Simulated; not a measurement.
Input and command of a calculation (plane waves; scalar-relativistic PAW potentials unless the input names others):

```yaml
crystal:
  lattice:
    - [3.8601906163, 0.0, 0.0]
    - [-1.9300953081, 3.3430231371, 0.0]
    - [0.0, 0.0, 26.8795810997]
  atoms:
    - { symbol: P, position: [0.3333333333, 0.6666666667, 0.3162251662] }
    - { symbol: In, position: [0.6666666667, 0.3333333333, 0.3748539154] }
    - { symbol: P, position: [0.0, 0.0, 0.4334826646] }
    - { symbol: In, position: [0.3333333333, 0.6666666667, 0.490363358] }
    - { symbol: P, position: [0.6666666667, 0.3333333333, 0.5556508355] }
    - { symbol: In, position: [0.0, 0.0, 0.6043376622] }
    - { symbol: Cl, position: [0.0, 0.0, 0.6899470049] }
basis:
  ecutwfc: 420
kpoints:
  mp_grid: { grid: [9, 9, 1] }
hamiltonian:
  xc: pbesol
  hubbard: { sites: [{ species: P, l: p, u_eff: 40.0 }] }
scf:
  occupations: { method: gaussian, width: 0.1 }
  max_iter: 60
output:
  forces: true
  eigenvalues: true
efield:
  axis: 3
  dipole_correction: true
  ramp_width: 0.04
```

```bash
dft run input.yaml --threads 2 --pin off --max-ram 5120MiB --backend cpu --events-out ev --progress --plain --runs-dir out
```

Abridged log:
```
P: projections on atomic orbitals take those of the free atom [Ne] 3s2 3p3, of charge +0.00 (hamiltonian.pseudopotentials.projection_atoms); the dataset's partial waves leave at most 1.0e-7 of an orbital's norm unspanned inside its sphere
In: projections on atomic orbitals take those of the free atom [Kr] 4d10 5s2 5p1, of charge +0.00 (hamiltonian.pseudopotentials.projection_atoms); the dataset's partial waves leave at most 3.8e-6 of an orbital's norm unspanned inside its sphere
Cl: projections on atomic orbitals take those of the free atom [Ne] 3s2 3p5, of charge +0.00 (hamiltonian.pseudopotentials.projection_atoms); the dataset's partial waves leave at most 2.1e-7 of an orbital's norm unspanned inside its sphere
Pseudopotentials: kind: paw
Pseudopotential: P, paw, valence charge 5, recommended cutoff 420 eV (normal)
Pseudopotential: In, paw, valence charge 13, recommended cutoff 420 eV (normal)
Pseudopotential: Cl, paw, valence charge 7, recommended cutoff 420 eV (normal)
Functional definition: PBEsol
Crystal: 7 atoms, lattice volume = 346.873 Å³
Basis set: ecut = 420 eV, 6833 PW (Γ), exchange–correlation on 54×54×360 points (8 copies of the dense FFT grid, shifted against one another)
Bands: 38, of which v1, the nominal top of the filled ones, is band 31 counted from 1 (30 counted from 0)
Symmetry: 6 space group operations
Space group: P3m1 (ITA 156), of the structure as read, at distance tolerance 7.0e-5 Å
k-points: 12 of 81 (time reversal used)
Initial density: superposition of atomic densities (neutral atoms: chi_scale 0, normalization atom)
Initial wavefunctions: pseudopotential atomic-orbital guess
Functional: x = pbesol(κ = 0.804, μ = 0.12345679), c = pbesol(β = 0.046)
SCF iter   1: F=—  HF=-19768.064346 eV  |F-HF|=—  |Δ(HF+E_count)|=         —  Δρ=2.26e-2  dr2=3.76e0  ethr=3.10e-3  p= 0.000 e·Å  D=-2.28e-7 V/Å  ΔV_dip=0.00 eV  dr2_dipole=4.84e-3  V_vac-E_F(+/−)=6.47/6.47 eV  ⟨swp⟩=11.0  Hψ=2643  notcnv=0
efield: sawtooth ramp at fractional position 0.9831 (placed from the atoms, in the widest stretch of the axis that holds none; the zero of the levels goes with the place), width 0.0400; the density the first Hamiltonian is built on has a dipole p =  0.000 e·Å; the dipole correction subtracts the counter field D = -2.28e-7 V/Å, which shifts the + side's vacuum level by +0.00 eV against the − side's; the planar-averaged density in the ramp window peaks in size at 1.6e-7 e/Å³
SCF iter   2: F=—  HF=-19787.732699 eV  |F-HF|=—  |Δ(HF+E_count)|=    1.97e1  Δρ=6.29e-2  dr2=1.40e2  ethr=3.10e-3  p=-0.166 e·Å  D=-8.68e-2 V/Å  ΔV_dip=2.33 eV  dr2_dipole=5.64e1  V_vac-E_F(+/−)=8.78/6.45 eV  ⟨swp⟩=5.0  Hψ=1385  notcnv=0  defer=31  recentre
SCF iter   3: F=—  HF=-19785.034719 eV  |F-HF|=—  |Δ(HF+E_count)|=    2.70e0  Δρ=3.25e-2  dr2=6.99e0  ethr=3.10e-3  p=0.014 e·Å  D=7.50e-3 V/Å  ΔV_dip=-0.20 eV  dr2_dipole=1.64e-2  V_vac-E_F(+/−)=6.80/7.00 eV  ⟨swp⟩=4.2  Hψ=1023  notcnv=0  defer=28
SCF iter   4: F=—  HF=-19794.667238 eV  |F-HF|=—  |Δ(HF+E_count)|=    9.63e0  Δρ=2.57e-2  dr2=2.06e1  ethr=3.10e-3  p=0.100 e·Å  D=5.19e-2 V/Å  ΔV_dip=-1.40 eV  dr2_dipole=4.15e0  V_vac-E_F(+/−)=5.82/7.22 eV  ⟨swp⟩=4.7  Hψ=1053  notcnv=0  defer=32
SCF iter   5: F=—  HF=-19802.263491 eV  |F-HF|=—  |Δ(HF+E_count)|=    7.60e0  Δρ=2.28e-2  dr2=2.28e1  ethr=3.10e-3  p=0.307 e·Å  D=1.60e-1 V/Å  ΔV_dip=-4.31 eV  dr2_dipole=1.34e1  V_vac-E_F(+/−)=1.95/6.26 eV  ⟨swp⟩=5.9  Hψ=1163  notcnv=0  defer=30
SCF iter   6: F=—  HF=-19805.931149 eV  |F-HF|=—  |Δ(HF+E_count)|=    3.67e0  Δρ=2.26e-2  dr2=4.54e1  ethr=3.10e-3  p=0.264 e·Å  D=1.38e-1 V/Å  ΔV_dip=-3.70 eV  dr2_dipole=2.85e1  V_vac-E_F(+/−)=0.92/4.62 eV  ⟨swp⟩=10.5  Hψ=1840  notcnv=0  defer=29
SCF iter   7: F=—  HF=-19804.932020 eV  |F-HF|=—  |Δ(HF+E_count)|=   9.99e-1  Δρ=2.19e-2  dr2=3.74e1  ethr=3.10e-3  p=0.256 e·Å  D=1.33e-1 V/Å  ΔV_dip=-3.59 eV  dr2_dipole=2.42e1  V_vac-E_F(+/−)=1.33/4.91 eV  ⟨swp⟩=3.8  Hψ=744  notcnv=0  defer=28
SCF iter   8: F=—  HF=-19803.077735 eV  |F-HF|=—  |Δ(HF+E_count)|=    1.85e0  Δρ=1.99e-2  dr2=1.96e1  ethr=3.10e-3  p=0.109 e·Å  D=5.67e-2 V/Å  ΔV_dip=-1.53 eV  dr2_dipole=1.16e1  V_vac-E_F(+/−)=2.67/4.20 eV  ⟨swp⟩=5.9  Hψ=1129  notcnv=0  defer=30
   ...
SCF iter  20: F=—  HF=-19802.434797 eV  |F-HF|=—  |Δ(HF+E_count)|=   1.04e-3  Δρ=4.35e-4  dr2=5.55e-3  ethr=1.60e-5  p=-0.277 e·Å  D=-1.45e-1 V/Å  ΔV_dip=3.89 eV  dr2_dipole=9.94e-5  V_vac-E_F(+/−)=5.31/1.42 eV  ⟨swp⟩=3.1  Hψ=841  notcnv=0  defer=16
SCF iter  21: F=—  HF=-19802.434213 eV  |F-HF|=—  |Δ(HF+E_count)|=   5.84e-4  Δρ=3.35e-4  dr2=2.16e-3  ethr=9.10e-6  p=-0.280 e·Å  D=-1.46e-1 V/Å  ΔV_dip=3.93 eV  dr2_dipole=1.54e-4  V_vac-E_F(+/−)=5.42/1.49 eV  ⟨swp⟩=3.0  Hψ=675  notcnv=0  defer=16
SCF iter  22: F=—  HF=-19802.434117 eV  |F-HF|=—  |Δ(HF+E_count)|=   9.57e-5  Δρ=1.64e-4  dr2=5.01e-4  ethr=3.53e-6  p=-0.280 e·Å  D=-1.46e-1 V/Å  ΔV_dip=3.93 eV  dr2_dipole=9.02e-6  V_vac-E_F(+/−)=5.41/1.48 eV  ⟨swp⟩=2.4  Hψ=677  notcnv=0  defer=16
SCF iter  23: F=—  HF=-19802.434104 eV  |F-HF|=—  |Δ(HF+E_count)|=   1.33e-5  Δρ=6.69e-5  dr2=1.50e-4  ethr=8.21e-7  p=-0.282 e·Å  D=-1.47e-1 V/Å  ΔV_dip=3.95 eV  dr2_dipole=6.45e-5  V_vac-E_F(+/−)=5.42/1.47 eV  ⟨swp⟩=3.0  Hψ=773  notcnv=0  defer=16
SCF iter  24: F=—  HF=-19802.434100 eV  |F-HF|=—  |Δ(HF+E_count)|=   4.50e-6  Δρ=3.33e-5  dr2=9.58e-6  ethr=2.46e-7  p=-0.282 e·Å  D=-1.47e-1 V/Å  ΔV_dip=3.95 eV  dr2_dipole=1.82e-6  V_vac-E_F(+/−)=5.43/1.47 eV  ⟨swp⟩=2.5  Hψ=621  notcnv=0  defer=16
SCF iter  25: F=—  HF=-19802.434126 eV  |F-HF|=—  |Δ(HF+E_count)|=   2.62e-5  Δρ=1.39e-5  dr2=1.20e-6  ethr=1.57e-8  p=-0.282 e·Å  D=-1.47e-1 V/Å  ΔV_dip=3.96 eV  dr2_dipole=7.74e-8  V_vac-E_F(+/−)=5.43/1.47 eV  ⟨swp⟩=3.2  Hψ=894  notcnv=0  defer=16
SCF iter  26: F=—  HF=-19802.434126 eV  |F-HF|=—  |Δ(HF+E_count)|=   2.55e-7  Δρ=6.15e-6  dr2=1.60e-7  ethr=1.97e-9  p=-0.282 e·Å  D=-1.47e-1 V/Å  ΔV_dip=3.95 eV  dr2_dipole=2.22e-8  V_vac-E_F(+/−)=5.43/1.47 eV  ⟨swp⟩=3.2  Hψ=903  notcnv=0  defer=16
SCF iter  27: F=-19802.434126 eV  HF=-19802.434126 eV  |F-HF|=8.91e-9  |Δ(HF+E_count)|=   8.42e-8  Δρ=2.78e-6  dr2=4.30e-8  ethr=1.64e-10  p=-0.282 e·Å  D=-1.47e-1 V/Å  ΔV_dip=3.96 eV  dr2_dipole=4.37e-9  V_vac-E_F(+/−)=5.43/1.47 eV  ⟨swp⟩=22.3  Hψ=3582  notcnv=0
SCF 1 converged in 27 iterations: F = -19802.434126 eV  dr2 = 4.30e-8
SCF converged after 27 iterations
Free energy (F): -19802.434126 eV
Harris-Foulkes:  -19802.434126 eV  (|F-HF|=8.91e-9)
Internal energy: -19802.408229 eV  (E = F + TS)
E sigma→0 (E₀):  -19802.421178 eV
Entropy (-TS):   -0.025897 eV (-3.700 meV/atom)
Fermi energy:    1.850304 eV
Dipole field:    D = -0.147209 V/Å  (p = -0.282191 e·Å, saw-weighted, corrected)
Work function:   Φ+ = 5.4287 eV   Φ− = 1.4717 eV
Levels:          The Fermi level and band energies are counted from a zero that moves with the ramp; work functions are not
--- Forces (eV/Å), atoms counted from 1 ---
  atom   1  P      0.00000000     0.00000000    -3.60144586
  atom   2  In     0.00000000     0.00000000     4.56002463
  atom   3  P      0.00000000     0.00000000    -1.84985906
  atom   4  In     0.00000000     0.00000000     0.10303000
  atom   5  P      0.00000000     0.00000000     1.70722696
  atom   6  In     0.00000000     0.00000000    -0.57780221
  atom   7  Cl     0.00000000     0.00000000    -0.34115043
Occupation matrices written to <dir>
```

Task: What is wrong with this input?

Result: The fault is an enormous or negative U (hamiltonian.hubbard: not typed → {"sites": [{"species": "P", "l": "p", "u_eff": 40.0}]}, the first being the value of the sound run). Setting it back cures it. The run converged all the same, with an energy at zero smearing 7.8 eV/atom above the reference's (the Hamiltonian itself differs), largest force 4.560 eV/Å, no gap on the mesh, so convergence alone doesn't show that an input is right. A reference run on usual settings, whose relaxation ended at this geometry, converged, and the end of its own relaxation has largest force 0.750 eV/Å (on an atom or along a direction that it held fixed), no gap on the mesh.

Time: 55 s on 2 threads of AMD EPYC 7571 (shared host), peak memory 0.67 GiB.